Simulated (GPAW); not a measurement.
Runs of GPAW 26.7.0 on MgS (Niningerite). The structure is cubic, space group Fm-3m (No. 225). The conventional cell has a = 5.203 Å, b = 5.203 Å, c = 5.203 Å, α = 90.00°, β = 90.00°, γ = 90.00°. S (site symmetry m-3m) is surrounded by 6 Mg at 2.60 Å. Mg (site symmetry m-3m) has 6 S at 2.60 Å as nearest neighbours. 

| task | level | potentials or basis | cell | k mesh | cutoff (eV) | smearing | maxiter | band path | band points | convergence | displacement | gap on the mesh (eV) | pressure (GPa) |
| --- | --- | --- | --- | --- | --- | --- | --- | --- | --- | --- | --- | --- | --- |
| band structure | SOGGA | PAW data sets generated in the run's folder for this functional, pw | as given | 7 × 7 × 7 | 800 | fermi-dirac 0.05 eV | 150 | GXWKGLUWLK,UX | 100 | - | - | 2.91 | -1.1 |
| Born charges | LDA | the program's PAW data sets (release 1.2.1) made for this functional, other valence, pw | relaxed | 5 × 5 × 5 | 680 | fermi-dirac 0.01 eV | 150 | - | - | density=1e-06 eigenstates=1e-09 | 0.02 | 2.99 | 0.0 |
| relaxation of cell and atoms | PBE | GPAW PAW data sets (gpaw-data 1.2.1), pw | relaxed | 9 × 9 × 9 | 800 | fermi-dirac 0.05 eV | 150 | - | - | density=1e-05 forces=0.0001 | - | (b) | 0.0 |
| phonons | PBE+D3(BJ) | GPAW PAW data sets (gpaw-data 1.2.1), pw | relaxed | 9 × 9 × 9 | 800 | fermi-dirac 0.05 eV | 150 | - | - | density=1e-06 eigenstates=1e-09 | 0.03 | 2.99 | 0.0 |
| one-shot levels of the hybrid HSE06 | LDA | the program's PAW data sets (release 1.2.1) made for this functional, pw | as given | 6 × 6 × 6 | 600 | fermi-dirac 0.05 eV | 150 | - | - | - | - | 2.56 | -3.3 |
| band structure | revPBE | the program's PAW data sets (release 1.2.1) made for this functional, pw | as given | 7 × 7 × 7 | 800 | fermi-dirac 0.05 eV | 150 | GXWKGLUWLK,UX | 100 | - | - | (d) | 2.8 |
| band structure | PBEsol+D3(BJ) | PAW data sets generated in the run's folder for this functional, pw | as given | 9 × 9 × 9 | 800 | gaussian 0.1 eV | 150 | GXWKGLUWLK,UX | 80 | - | - | 2.84 | (a) |
| band structure | BEEF-vdW | GPAW PAW data sets (gpaw-data 1.2.1), pw | as given | 7 × 7 × 7 | 800 | fermi-dirac 0.05 eV | 150 | GXWKGLUWLK,UX | 80 | - | - | 3.32 | - |
| band structure | SCAN | GPAW PAW data sets (gpaw-data 1.2.1), pw | as given | 7 × 7 × 7 | 800 | fermi-dirac 0.05 eV | 150 | GXWKGLUWLK,UX | 60 | - | - | 3.69 | -0.2 |
| single point | r2SCAN | GPAW PAW data sets (gpaw-data 1.2.1), newer versions, pw | as given | 7 × 7 × 7 | 650 | fermi-dirac 0.05 eV | 80 | - | - | - | - | 3.70 | (c) |
| dielectric tensor | LDA | the program's PAW data sets (release 1.2.1) made for this functional, pw | as given | 7 × 7 × 7 | 600 | fermi-dirac 0.001 eV | 150 | - | - | - | - | 2.78 | - |
| electron localisation function | LDA | the program's PAW data sets (release 1.2.1) made for this functional, other valence, pw | as given | 5 × 5 × 5 | 680 | fermi-dirac 0.01 eV | 150 | - | - | - | - | 2.92 | -2.3 |

Alike in all rows: no spin polarisation.

Q: Fill in the values left out.

A: (a) -3.7; (b) 2.89; (c) 0.1; (d) 3.14.

Caveats: the mesh misses the band edges, which the band path finds closer together (some runs); an odd mesh through Γ misses points on the zone boundary, where band edges often lie (some runs); the cutoff is short for stress and forces, so pressures can be off by a GPa or more (some runs); the PAW data sets were made with another functional, which shifts forces and pressure a little (some runs); the LO-TO splitting is left out (some runs); the real-space grid changes only in steps as the cell moves (some runs); energy and the plain gap are those of the semilocal run (some runs).

Not every run made on this cell is shown here.

Time and hardware: 12 timed runs behind this took 4.7 s to 17 min of wall time each (median 50 s), on one thread of various Arm Neoverse and Intel Xeon processors. For example: BEEF-vdW band structure (2 atoms), 36 s; PBE cell relaxation (2 atoms), 40 s; PBEsol+D3(BJ) band structure (2 atoms), 49 s; SOGGA band structure (2 atoms), 49 s; SCAN band structure (2 atoms), 95 s; PBE+D3(BJ) phonon run, 3.4 min. This isn't a like-for-like benchmark. The hosts were shared with other jobs.
